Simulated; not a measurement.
NaBi:

```
Bi Na
1.0
     3.40520    0.00000    0.00000
     0.00000    3.40520    0.00000
     0.00000    0.00000    4.86714
Bi Na
1 1
Direct
  0.00000 0.00000 0.00000
  0.50000 0.50000 0.50000
```

The cell is a database's computed one.

Program: an electronic-structure code. Alike in all runs: task band structure; cell as given; k mesh 8 × 8 × 6; smearing fermi-dirac 0.05 eV. Hardware: 2 threads of INTEL(R) XEON(R) PLATINUM 8581C CPU @ 2.30GHz (Emerald Rapids) (shared host).

Q: Order these runs on this cell by their wall time, lowest first.
A. level r2SCAN; potentials or basis built-in PAW; spin SOC, no magnetisation; cutoff (eV) 500
B. level exchange-only PBE; potentials or basis built-in PAW; spin off; cutoff (eV) 420
C. level PBEsol; potentials or basis PseudoDojo standard (PBEsol files); spin off; cutoff (eV) 1197

A: B (2.1 s), C (5.5 s), A (18 s).

Runs at the PBE level aren't shown here.
